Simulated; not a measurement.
Computed with DFT PBE, scalar-relativistic, plane waves, PAW. All cells share a 420 eV cutoff and Γ-centred k meshes spaced at most 0.3 Å⁻¹ (0.19 for metals, 2π included).

Temperature and zero-point effects are left out. Larger cells and other orderings weren't all tried, so the list isn't exhaustive. For metals, differences of a few meV/atom aren't resolved. No run is spin-polarised.

4 distinct structures were compared, and 2 of them are shown here.

(1) Which of these relaxed structures of SrZn2N2 is the lowest in energy?
A.

```cif
data_structure
_symmetry_space_group_name_H-M 'P-3m1'
_symmetry_Int_Tables_number 164
_cell_length_a 3.5651
_cell_length_b 3.5651
_cell_length_c 6.2686
_cell_angle_alpha 90.000
_cell_angle_beta 90.000
_cell_angle_gamma 120.000
_cell_volume 69.00
loop_
_atom_site_label
_atom_site_type_symbol
_atom_site_symmetry_multiplicity
_atom_site_Wyckoff_symbol
_atom_site_fract_x
_atom_site_fract_y
_atom_site_fract_z
_atom_site_occupancy
Sr1 Sr 1 b 0.00000 0.00000 0.50000 1
Zn1 Zn 2 d 0.66667 0.33333 0.12918 1
N1 N 2 d 0.66667 0.33333 0.77472 1
```

B.

```cif
data_structure
_symmetry_space_group_name_H-M 'I4/mmm'
_symmetry_Int_Tables_number 139
_cell_length_a 3.5290
_cell_length_b 3.5290
_cell_length_c 11.2498
_cell_angle_alpha 90.000
_cell_angle_beta 90.000
_cell_angle_gamma 90.000
_cell_volume 140.10
loop_
_atom_site_label
_atom_site_type_symbol
_atom_site_symmetry_multiplicity
_atom_site_Wyckoff_symbol
_atom_site_fract_x
_atom_site_fract_y
_atom_site_fract_z
_atom_site_occupancy
Sr1 Sr 2 a 0.00000 0.00000 0.00000 1
Zn1 Zn 4 d 0.50000 0.00000 0.25000 1
N1 N 4 e 0.50000 0.50000 0.14177 1
```

Results:

(1) A. The P-3m1 (No. 164) one; the other lies 133 meV/atom higher.

Wall-clock times, where recorded: PBE relaxation (2 atoms), 25 s on one thread; PBE cell relaxation (7 runs), 14 s to 2.1 min each on 1 to 4 threads. They ran on Arm Neoverse V1 or Arm Neoverse V2 (where recorded). Launch command of the longest: `dft run input.yaml --threads 1 --pin off --max-ram 2560MiB --backend cpu --events-out ev --progress --plain --runs-dir out`. The times give a sense of scale, and aren't a controlled comparison. Some hosts were shared, so the times are rough. The program was a development build.
